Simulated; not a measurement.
**An input for TeF6**

```yaml
crystal:
  lattice:
    - [9.46662783, 0.0, 0.0]
    - [0.0, 8.57633732, 0.0]
    - [0.0, 0.0, 4.97821264]
  atoms:
    - { symbol: Te, position: [0.62739936, 0.75, 0.59299427] }
    - { symbol: Te, position: [0.87260064, 0.25, 0.09299427] }
    - { symbol: Te, position: [0.37260064, 0.25, 0.40700573] }
    - { symbol: Te, position: [0.12739936, 0.75, 0.90700573] }
    - { symbol: F, position: [0.26262399, 0.40103475, 0.56322708] }
    - { symbol: F, position: [0.23737601, 0.59896525, 0.06322708] }
    - { symbol: F, position: [0.73737601, 0.90103475, 0.43677292] }
    - { symbol: F, position: [0.76262399, 0.09896525, 0.93677292] }
    - { symbol: F, position: [0.010644, 0.75, 0.20150572] }
    - { symbol: F, position: [0.489356, 0.25, 0.70150572] }
    - { symbol: F, position: [0.989356, 0.25, 0.79849428] }
    - { symbol: F, position: [0.510644, 0.75, 0.29849428] }
    - { symbol: F, position: [0.24336942, 0.75, 0.61094083] }
    - { symbol: F, position: [0.25663058, 0.25, 0.11094083] }
    - { symbol: F, position: [0.75663058, 0.25, 0.38905917] }
    - { symbol: F, position: [0.74336942, 0.75, 0.88905917] }
    - { symbol: F, position: [0.01809136, 0.90152247, 0.74991655] }
    - { symbol: F, position: [0.48190864, 0.09847753, 0.24991655] }
    - { symbol: F, position: [0.98190864, 0.40152247, 0.25008345] }
    - { symbol: F, position: [0.51809136, 0.59847753, 0.75008345] }
    - { symbol: F, position: [0.98190864, 0.09847753, 0.25008345] }
    - { symbol: F, position: [0.51809136, 0.90152247, 0.75008345] }
    - { symbol: F, position: [0.01809136, 0.59847753, 0.74991655] }
    - { symbol: F, position: [0.48190864, 0.40152247, 0.24991655] }
    - { symbol: F, position: [0.23737601, 0.90103475, 0.06322708] }
    - { symbol: F, position: [0.26262399, 0.09896525, 0.56322708] }
    - { symbol: F, position: [0.76262399, 0.40103475, 0.93677292] }
    - { symbol: F, position: [0.73737601, 0.59896525, 0.43677292] }
kpoints:
  mp_grid: { grid: [3, 3, 4] }
scf:
  max_iter: 75
hamiltonian:
  xc: pbe
  pseudopotentials: { kind: paw }
output:
  forces: true
  stress: true
  populations: true
  efg: { contact_densities: true }
```

```sh
dft run input.yaml --threads 1 --pin off --max-ram 3072MiB --backend cpu --events-out ev --progress --plain --runs-dir out
```

Q: What happens when this input is run?

A: The program refused the input. The input holds no occupation method. The program says:

```
Error: YAML parse error: `scf.occupations.method` is required: fixed only where the cell keeps a band gap throughout the run, explicit beside scf.occupations.values (under evaluate: without them), else a smearing such as fermi_dirac (scf.occupations.width is optional; its entry in the input reference gives the default)
```

Against a sound input the change was `scf.occupations`: {method: fermi_dirac, width: 0.02} → not typed; `scf.max_iter`: not typed → 75.

With the sound settings the run converges and gives V_zz (10²¹ V/m²) Te 0.30 (η 0.21), F5 20.2 (η 0.01), F9 20.2 (η 0.01), F13 20.1 (η 0.02), F17 20.1 (η 0.01); a site carries the number of its first atom in the input. At this cell the PBE pressure is 6 GPa, so with PBE the cell would grow if it were relaxed. The entry's cell may itself be off. The largest force is 0.7 eV/Å, so the atoms aren't at the calculated equilibrium and relaxing them would move these values. Without spin–orbit coupling the gradients at and beside Te can be off by some per cent, at some sites by more.
